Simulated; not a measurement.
# Pb (C2/m): a series of runs, part 2 of 2

The steps go on from the part before.

## (5) Relaxation of cell and atoms, PBEsol, target pressure 10 GPa, at which the enthalpy is minimised

Input file input.yaml:

```yaml
crystal:
  lattice:
    - [3.0386068135, -1.75031996, 0.0]
    - [3.0386068135, 1.75031996, 0.0]
    - [-2.1154626375, 0.0, 6.0952248674]
  atoms:
    - { symbol: Pb, position: [0.90850841, 0.90850841, 0.7262922] }
    - { symbol: Pb, position: [0.09149159, 0.09149159, 0.2737078] }
hamiltonian:
  xc: pbesol
  pseudopotentials: { kind: paw }
kpoints:
  mp_grid: { grid: [9, 9, 5] }
scf:
  occupations: { method: fermi_dirac, width: 0.05 }
output:
  forces: true
  stress: true
  eigenvalues: true
  write_density: true
  write_potential: true
  elf: true
  volumetric_format: npy
relax:
  f_tol: 0.01
  max_steps: 40
  cell: { stress_tol: 0.05, p_target: 10.0 }
```

Potentials or basis: built-in PAW.

Run with:

```console
> dft run input.yaml --threads 2 --pin off --max-ram 5632MiB --backend cpu --events-out ev --progress --plain --runs-dir out
```

What it wrote:

```text
Warning: RAYON_NUM_THREADS=2 ignored (pool sized by the plan → 2); use --threads N
Engine: dft, aarch64-unknown-linux-gnu
Pseudopotentials: kind: paw
Pseudopotential: Pb, paw, valence charge 14, recommended cutoff 420 eV (normal), Pb.paw
Functional definition: PBEsol
  exchange = pbesol_x
  correlation = pbesol_c
Crystal: 2 atoms, lattice volume = 64.835 Å³
Basis set: ecut = 420 eV, 1265 PW (Γ), exchange–correlation on 48×48×90 points (8 copies of the dense FFT grid, shifted against one another)
Bands: 18, of which v1, the nominal top of the filled ones, is band 14 counted from 1 (13 counted from 0)
[... 170 lines left out ...]
  atom   2  Pb     0.00041388     0.00000000    -0.00029453
  max |Σ_I F_I| component: 5.42e-20 eV/Å
--- Stress (GPa, compression-positive) ---
        9.989637       0.000000      -0.010833
        0.000000       9.985098       0.000000
       -0.010833       0.000000       9.990082
  P = ⅓ Tr σ = 9.9883 GPa (99.883 kbar)
--- Band table (eV; the first three rows and the last of 115) ---
  k-point 0: bands = ["-3.9802", "-3.9078", "-3.8933", "-3.8745", "-3.8709", "-3.8620", "-3.6739", "-3.6494", "-3.4656", "-3.4388", "0.3474", "5.1204", "8.2483", "19.5393", "19.6743", "21.5702", "22.0766", "22.1871"]
  k-point 1: bands = ["-3.9665", "-3.8941", "-3.8657", "-3.8656", "-3.8633", "-3.8511", "-3.6777", "-3.6538", "-3.4979", "-3.4768", "0.5767", "3.9835", "9.8541", "19.7462", "19.8391", "19.8471", "21.3793", "21.7659"]
  k-point 2: bands = ["-3.9338", "-3.9023", "-3.8395", "-3.8362", "-3.8265", "-3.8206", "-3.6587", "-3.6424", "-3.5757", "-3.5706", "1.2739", "2.4396", "12.7919", "16.2218", "20.2803", "20.3083", "20.8577", "21.0632"]
  k-point 114: bands = ["-3.9979", "-3.9233", "-3.8966", "-3.8712", "-3.7138", "-3.6641", "-3.6172", "-3.5337", "-3.4709", "-3.4512", "5.1375", "5.6223", "9.9429", "11.1169", "13.5972", "15.0937", "15.4013", "17.1038"]
--- Relaxed structure (11 steps of the walk, 11 accepted, 1 SCFs on fresh bases) ---
  F+E_penalty+E_count = -23509.68350897 eV   max|allowed force component| = 4.139e-4 eV/Å   (the final SCF, on the basis selected at the relaxed cell)
  cell:  # Å, volume = 51.9074 Å³
    - [2.8542915939736546, -1.6626547897545885, -0.5019553233255293]
    - [2.8542915939736546, 1.6626547897545885, -0.5019553233255293]
    - [-2.9940292874417853, 0.0, 5.995412622528249]
  atoms:
    - { symbol: Pb, position: [1.0000543934534176, 1.0000543934534176, 0.7499928882522405] }
    - { symbol: Pb, position: [-5.439345341790025e-5, -5.439345341790025e-5, 0.25000711174775914] }
```

v_z.tsv:

```text
# z_ang	v_es[eV]	v_tot[eV]
# format = dft-planar-average/11
# xc	pbesol
# density_cutoff_ev	1680
# datasets	Pb=:simpson_from_first_knot:soft:shift=-1150160
# lattice	2.854291594	-1.662654790	-0.501955323
# lattice	2.854291594	1.662654790	-0.501955323
# lattice	-2.994029287	0.000000000	5.995412623
# sites	2
# site	82	3.463393025	0.000000000	3.492551576
# site	82	-0.748839124	0.000000000	1.498950400
0.000000	1.355532e1	5.023956e0
0.148921	1.339265e1	4.786443e0
0.297841	1.285599e1	4.018536e0
0.446762	1.165303e1	2.422752e0
0.595683	9.635884e0	-1.318820e-1
0.744603	7.145339e0	-3.282712e0
[... 37 lines left out ...]
6.403590	1.285599e1	4.018536e0
6.552511	1.339265e1	4.786443e0
```

Wall time 53 s (2 threads of Arm Neoverse V1, shared host); peak memory 0.42 GiB.

Results:

- Free energy: -23509.6835 eV
- Relaxed volume: 25.95 Å³/atom
- Relaxed cell: a = 3.341 Å, b = 3.341 Å, c = 6.701 Å, α = 121.07°, β = 121.07°, γ = 59.69°
- Space group after relaxing (to 0.05 Å): C2/m (No. 12)
- Energy change on relaxing (the enthalpy is what falls): +33.4 meV/atom
- Ionic steps: 12
- Pressure after relaxing: 10.0 GPa
- Band gap on the k mesh: none (metal or under the smearing width)

The path:
```tsv
step	energy change (eV)	largest force (eV/Å)	volume (Å³)
1	0.0000	0.1368	64.84
2	0.0880	0.1546	55.95
3	0.2944	0.0221	52.03
4	0.2154	0.0950	52.94
5	0.1798	0.1781	52.34
6	0.1283	0.1491	51.56
7	0.1192	0.1955	51.31
8	0.0732	0.0466	51.85
9	0.0697	0.0020	51.86
10	0.0654	0.0021	51.92
11	0.0664	0.0005	51.91
12	0.0668	0.0005	51.91
```

Final structure:
```yaml
crystal:
  lattice:
    - [2.85429, -1.66265, -0.50196]
    - [2.85429, 1.66265, -0.50196]
    - [-2.99403, 0.00000, 5.99541]
  atoms:
    - { symbol: Pb, position: [0.00005, 0.00005, 0.74999] }
    - { symbol: Pb, position: [0.99995, 0.99995, 0.25001] }
```

Levels at points of the mesh, in eV from the Fermi level:
| k point | band 10 | band 11 | band 12 | band 13 | band 14 | band 15 | band 16 | band 17 | band 18 |
| --- | --- | --- | --- | --- | --- | --- | --- | --- | --- |
| (0.00, 0.00, 0.00) | -16.73 | -12.94 | -8.17 | -5.04 | 6.25 | 6.38 | 8.28 | 8.78 | 8.90 |

Caveat: the volume moved by over 15 %; the plane-wave basis is chosen anew once the cell has moved, so the energies of steps on either side of that aren't comparable; the PAW data sets come from PBE, with cores solved anew for the run's functional, which leaves a small shift of forces and pressure. Spin-orbit coupling is left out, which matters for the levels of Pb.

## (6) Relaxation of cell and atoms, PBEsol, target pressure 20 GPa, at which the enthalpy is minimised

Edit input.yaml of step 5 so:

```diff
@@ -19,6 +19,2 @@
   eigenvalues: true
-  write_density: true
-  write_potential: true
-  elf: true
-  volumetric_format: npy
 relax:
@@ -26,2 +22,2 @@
   max_steps: 40
-  cell: { stress_tol: 0.05, p_target: 10.0 }
+  cell: { stress_tol: 0.05, p_target: 20.0 }
```

Potentials or basis: built-in PAW.

Run with:

```console
> dft run input.yaml --threads 2 --pin off --max-ram 5632MiB --backend cpu --events-out ev --progress --plain --runs-dir out
```

Run time: 62 s. Hardware: 2 threads of Arm Neoverse V1, shared host; peak memory 0.41 GiB.

Results (log left out):

* Free energy: -23509.2782 eV
* Relaxed volume: 23.73 Å³/atom
* Relaxed cell: a = 3.236 Å, b = 3.236 Å, c = 6.493 Å, α = 120.68°, β = 120.68°, γ = 59.70°
* Space group after relaxing (to 0.05 Å): C2/m (No. 12)
* Energy change on relaxing (the enthalpy is what falls): +236.1 meV/atom
* Ionic steps: 15
* Pressure after relaxing: 20.0 GPa
* Band gap on the k mesh: none (metal or under the smearing width)

The path:
| step | energy change (eV) | largest force (eV/Å) | volume (Å³) |
| --- | --- | --- | --- |
| 1 | 0.0000 | 0.1368 | 64.84 |
| 2 | 0.0904 | 0.1721 | 55.90 |
| 3 | 0.6900 | 0.1000 | 48.08 |
| 4 | 0.6646 | 0.0567 | 48.25 |
| 5 | 0.6461 | 0.1182 | 48.24 |
| 6 | 0.5565 | 0.2561 | 47.94 |
| 7 | 0.5143 | 0.1400 | 47.32 |
| 8 | 0.4751 | 0.0112 | 47.48 |
| 9 | 0.5062 | 0.0196 | 47.21 |
| 10 | 0.4901 | 0.0180 | 47.31 |
| 11 | 0.4705 | 0.0033 | 47.47 |
| 12 | 0.4717 | 0.0014 | 47.45 |
| 13 | 0.4724 | 0.0013 | 47.45 |
| 14 | 0.4714 | 0.0002 | 47.46 |
| 15 | 0.4722 | 0.0002 | 47.46 |

Final structure:
```
Pb
1.0
     2.76582   -1.61049   -0.47441
     2.76582    1.61049   -0.47441
    -2.87718    0.00000    5.82062
Pb
2
Direct
  0.00001 0.00001 0.75000
  0.99999 0.99999 0.25000
```

Levels at points of the mesh, in eV from the Fermi level:
```csv
k point,band 12,band 13,band 14,band 15,band 16,band 17
"(0.00, 0.00, 0.00)",-8.37,-5.64,6.86,6.93,9.06,9.15
```

Caveat: the volume moved by over 15 %; the plane-wave basis is chosen anew once the cell has moved, so the energies of steps on either side of that aren't comparable; the PAW data sets come from PBE, with cores solved anew for the run's functional, which leaves a small shift of forces and pressure.

## (7) Relaxation of cell and atoms, PBEsol, target pressure 30 GPa, at which the enthalpy is minimised

Edit input.yaml of step 6 so:

```diff
@@ -22,2 +22,2 @@
   max_steps: 40
-  cell: { stress_tol: 0.05, p_target: 20.0 }
+  cell: { stress_tol: 0.05, p_target: 30.0 }
```

Run with:

```console
> dft run input.yaml --threads 2 --pin off --max-ram 5632MiB --backend cpu --events-out ev --progress --plain --runs-dir out
```

Wall time 81 s (2 threads of Arm Neoverse V1, shared host); peak memory 0.41 GiB.

It converged, with:

```yaml
Free_energy: -23508.8112 eV
Relaxed_volume: 22.21 Å³/atom
Relaxed_cell: a = 3.156 Å, b = 3.156 Å, c = 6.378 Å, α = 120.75°, β = 120.75°, γ = 60.05°
Space_group_after_relaxing_to_0.05_Å: I4/mmm (No. 139)
Energy_change_on_relaxing_the_enthalpy_is_what_falls: +469.6 meV/atom
Ionic_steps: 16
Pressure_after_relaxing: 30.0 GPa
Band_gap_on_the_k_mesh: none (metal or under the smearing width)
```

Step by step:
| step | energy change (eV) | largest force (eV/Å) | volume (Å³) |
| --- | --- | --- | --- |
| 1 | 0.0000 | 0.1368 | 64.84 |
| 2 | 0.0934 | 0.1817 | 55.83 |
| 3 | 0.7192 | 0.3020 | 47.90 |
| 4 | 1.3336 | 0.1787 | 44.23 |
| 5 | 0.9343 | 0.2903 | 46.08 |
| 6 | 0.8330 | 0.5822 | 45.93 |
| 7 | 0.8466 | 0.2331 | 45.16 |
| 8 | 0.9538 | 0.0031 | 44.39 |
| 9 | 0.9359 | 0.0004 | 44.45 |
| 10 | 0.9353 | 0.0120 | 44.45 |
| 11 | 0.9382 | 0.0004 | 44.43 |
| 12 | 0.9419 | 0.0051 | 44.41 |
| 13 | 0.9284 | 0.0018 | 44.48 |
| 14 | 0.9296 | 0.0018 | 44.47 |
| 15 | 0.9382 | 0.0018 | 44.43 |
| 16 | 0.9392 | 0.0018 | 44.43 |

Final structure:
```yaml
crystal:
  lattice:
    - [2.69154, -1.57915, -0.47193]
    - [2.69154, 1.57915, -0.47193]
    - [-2.82050, 0.00000, 5.72094]
  atoms:
    - { symbol: Pb, position: [0.99996, 0.99996, 0.74998] }
    - { symbol: Pb, position: [0.00004, 0.00004, 0.25002] }
```

Levels at points of the mesh, in eV from the Fermi level:
| k point | band 10 | band 11 | band 12 | band 13 | band 14 | band 15 | band 16 | band 17 | band 18 |
| --- | --- | --- | --- | --- | --- | --- | --- | --- | --- |
| (0.00, 0.00, 0.00) | -16.88 | -14.44 | -8.52 | -6.12 | 7.16 | 7.45 | 9.08 | 9.44 | 9.77 |

Caveat: the volume moved by over 15 %; the plane-wave basis is chosen anew once the cell has moved, so the energies of steps on either side of that aren't comparable; the PAW data sets come from PBE, with cores solved anew for the run's functional, which leaves a small shift of forces and pressure. Spin-orbit coupling is left out, which matters for the levels of Pb.

## (8) Summary

| cell | target pressure (GPa) | gap on the mesh (eV) | pressure (GPa) |
| --- | --- | --- | --- |
| relaxed | 0 | none | 0.0 |
| relaxed to 2 GPa | 2 | none | 2.0 |
| relaxed to 5 GPa | 5 | none | 5.0 |
| relaxed to 10 GPa | 10 | none | 10.0 |
| relaxed to 20 GPa | 20 | none | 20.0 |
| relaxed to 30 GPa | 30 | none | 30.0 |

Alike in all rows: task relaxation of cell and atoms; level PBEsol; potentials or basis built-in PAW; no spin polarisation; k mesh 9 × 9 × 5; cutoff (eV) 420; smearing fermi-dirac 0.05 eV.

Caveats: the plane-wave basis is chosen anew once the cell has moved, so the energies of steps on either side of that aren't comparable; the PAW data sets come from PBE, with cores solved anew for the run's functional, which leaves a small shift of forces and pressure; the volume moved by over 15 % (some runs).

Total energies depend on the potentials used, so only differences within one code and one set of settings carry meaning.
